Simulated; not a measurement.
# ZnO: C interstitial

One table from this session's results is given with a row withheld; the runs are named, their logs left out.

Program: an electronic-structure code. Level of theory: DFT PBE, scalar-relativistic, plane waves, PAW. These are calculated values, not measurements.

2 further runs of the same task are left out: 2 set aside as unsound or not needed.

## The system as given

The structure is hexagonal, space group P6_3mc (No. 186). Conventional cell: a = 3.279 Å, b = 3.279 Å, c = 5.293 Å, α = 90.00°, β = 90.00°, γ = 120.00°. Around Zn (site symmetry 3m) lie 4 O at 2.00 to 2.01 Å. O (site symmetry 3m) has 4 Zn at 2.00 to 2.01 Å as nearest neighbours.

Coordinates:

```xyz
4
Lattice="3.2794 0.0000 0.0000 -1.6397 2.8400 0.0000 0.0000 0.0000 5.2932" Properties=species:S:1:pos:R:3 pbc="T T T"
Zn    1.6397    0.9467    2.6498
Zn    0.0000    1.8934    0.0032
O     1.6397    0.9467    4.6565
O     0.0000    1.8934    2.0099
```

It goes back to an entry of the Materials Project.

It is the result of an earlier relaxation at this level (volume 12.32 Å³/atom; gap on the mesh: 0.74 eV).

The host's static dielectric tensor, from an earlier linear-response run, has a mean of 10.90.

The perfect supercell (rows -2 -1 -1; 1 2 -1; 1 -1 -1 in vectors of this cell) was computed beforehand with the same settings: E(σ→0) = -69963.2529 eV for 36 atoms, gap 1.98 eV on its own mesh.

Set-up of the first run:

input.yaml

```yaml
crystal:
  lattice:
    - [-4.9190861938, -2.8400357381, -5.2932332175]
    - [1.0e-10, 5.6800714763, -5.2932332175]
    - [4.9190861938, -2.8400357382, -5.2932332175]
  atoms:
    - { symbol: Zn, position: [0.2775763077, 0.9442429744, 0.2775763077] }
    - { symbol: Zn, position: [0.2775763077, 0.2775763077, 0.9442429744] }
    - { symbol: Zn, position: [0.9446991708, 0.9567908975, 0.6039842103] }
    - { symbol: Zn, position: [0.2775763077, 0.610909641, 0.610909641] }
    - { symbol: Zn, position: [0.9442429744, 0.2775763077, 0.2775763077] }
    - { symbol: Zn, position: [0.6038520246, 0.955431725, 0.9514155634] }
    - { symbol: Zn, position: [0.9497223902, 0.5958236469, 0.9472785584] }
    - { symbol: Zn, position: [0.610909641, 0.2775763077, 0.610909641] }
    - { symbol: Zn, position: [0.610909641, 0.610909641, 0.2775763077] }
    - { symbol: Zn, position: [0.5553540855, 0.2220207521, 0.2220207521] }
    - { symbol: Zn, position: [0.5553540855, 0.5553540855, 0.8886874188] }
    - { symbol: Zn, position: [0.2220207521, 0.2220207521, 0.5553540855] }
    - { symbol: Zn, position: [0.5553540855, 0.8886874188, 0.5553540855] }
    - { symbol: Zn, position: [0.2220207521, 0.5553540855, 0.2220207521] }
    - { symbol: Zn, position: [0.8886874188, 0.2220207521, 0.8886874188] }
    - { symbol: Zn, position: [0.2220207521, 0.8886874188, 0.8886874188] }
    - { symbol: Zn, position: [0.8886874188, 0.5553540855, 0.5553540855] }
    - { symbol: Zn, position: [0.8886874188, 0.8886874188, 0.2220207521] }
    - { symbol: O, position: [0.1512092479, 0.8178759145, 0.1512092479] }
    - { symbol: O, position: [0.1512092479, 0.1512092479, 0.8178759145] }
    - { symbol: O, position: [0.8178759145, 0.8178759145, 0.4845425812] }
    - { symbol: O, position: [0.1512092479, 0.4845425812, 0.4845425812] }
    - { symbol: O, position: [0.8178759145, 0.1512092479, 0.1512092479] }
    - { symbol: O, position: [0.4845425812, 0.8178759145, 0.8178759145] }
    - { symbol: O, position: [0.8178759145, 0.4845425812, 0.8178759145] }
    - { symbol: O, position: [0.4845425812, 0.1512092479, 0.4845425812] }
    - { symbol: O, position: [0.4845425812, 0.4845425812, 0.1512092479] }
    - { symbol: O, position: [0.4289870256, 0.0956536923, 0.0956536923] }
    - { symbol: O, position: [0.4289870256, 0.4289870256, 0.762320359] }
    - { symbol: O, position: [0.0956536923, 0.0956536923, 0.4289870256] }
    - { symbol: O, position: [0.4289870256, 0.762320359, 0.4289870256] }
    - { symbol: O, position: [0.0956536923, 0.4289870256, 0.0956536923] }
    - { symbol: O, position: [0.7711921871, 0.1009160357, 0.7608407249] }
    - { symbol: O, position: [0.0927815219, 0.774215198, 0.7644579383] }
    - { symbol: O, position: [0.762320359, 0.4289870256, 0.4289870256] }
    - { symbol: O, position: [0.7576303758, 0.7637850937, 0.0874931047] }
    - { symbol: C, position: [0.8545698971, 0.8298022491, 0.8490774674] }
  host:
    lattice:
      - [3.2793907959, 0.0, 0.0]
      - [-1.6396953979, 2.8400357382, 0.0]
      - [0.0, 0.0, 5.2932332175]
    atoms:
      - { symbol: Zn, position: [0.6666666667, 0.3333333333, 0.5006044103] }
      - { symbol: Zn, position: [0.3333333333, 0.6666666667, 0.0006044103] }
      - { symbol: O, position: [0.6666666667, 0.3333333333, 0.8797055897] }
      - { symbol: O, position: [0.3333333333, 0.6666666667, 0.3797055897] }
basis:
  ecutwfc: 420
  xc_grid: 2
kpoints:
  mp_grid: { grid: [2, 2, 2], shift: [0.5, 0.5, 0.5] }
hamiltonian:
  xc: pbe
scf:
  occupations: { method: gaussian, width: 0.01 }
output:
  forces: true
  stress: false
  eigenvalues: true
  charged_corrections:
    defect_position: [0.84722222, 0.84722222, 0.84722222]
    epsilon: [[10.5527, 0.0, 0.0], [0.0, 10.5527, 0.0], [0.0, 0.0, 11.5861]]
  write_density: true
  write_potential: true
  elf: true
  volumetric_format: npy
relax:
  adjacent_minimum: "off"
  f_tol: 0.025
  max_steps: 45
```

Run with:

```bash
$ dft run input.yaml --threads 4 --pin off --max-ram 10240MiB --backend cpu --events-out ev --progress --plain --runs-dir out
```

Steps of the session up to this table: Charge state 0; Relaxing the defect, charge +1; Charge state +2; Charge state +3; More of the same log: C interstitial, charge +3, atoms relaxed at the host's cell.

One table of the session follows, with a row left open; its other results are not shown here.

It belongs to the step «Putting the energies together». 

| charge | E(defect cell) - E(host) (eV) | image and alignment correction (eV) | over the neutral state, Fermi level at the valence top (eV) | formation energy (eV) | largest move (Å) |
| --- | --- | --- | --- | --- | --- |
| +3 | -269.877 | 1.876 | -1.998 | 3.07 | 1.44 |
| +2 | -263.049 | 1.237 | -2.518 | 2.55 | 1.44 |
| +1 | ? | ? | ? | ? | ? |
| 0 | -245.874 | 0.000 | 0.000 | 5.07 | 1.64 |

Q: Estimate the row for charge = +1 from the others.

Worked estimate for «E(defect cell) - E(host) (eV)». A straight line through the neighbours (2, -263.049) and (0, -245.874) gives -263.049 + (-245.874 + 263.049) × (1 − 2) / (0 − 2) = -254.462; a parabola fitted to 3 rows on both sides gives -255.048.

The run gave: E(defect cell) - E(host) (eV): -254.778; image and alignment correction (eV): 0.424; over the neutral state, Fermi level at the valence top (eV): -1.770; formation energy (eV): 3.30; largest move (Å): 1.59. In «E(defect cell) - E(host) (eV)» the line misses by +0.316 and the parabola by -0.270.

Atoms are taken from and returned to the elements' standard states: C -250.944 eV an atom at this level. Charged cells are corrected for image charges with the static dielectric tensor and aligned with the host's potential at far atoms (dft place-levels); the valence top of the host lies at 6.710 eV on the runs' scale, and no band-filling term is added.

Limits of these values: In charges +3 and 0 the extra carrier would gain by moving to a band edge of the host at this level and cell size; a small cell and a semilocal functional both favour that, so a real bound level isn't ruled out. Warnings in the runs' records: seeded moment not kept, filled band counts differ across k points, field response mesh resolution.

Timing: 8 of the runs behind this took 3.2 s to 8.1 min of wall time each (median 1.8 min), on 4 threads of various Arm Neoverse and Intel Xeon processors. Among them: PBE single point (36 atoms), 4.3 s; PBE cell relaxation (4 atoms), 13 s; PBE phonon run, 72 s; PBE relaxation (4 runs, 37 atoms), 2.3 to 8.1 min each. Each time covers all that its run computed. The machines were shared, so the times are rough. The program was a development build.
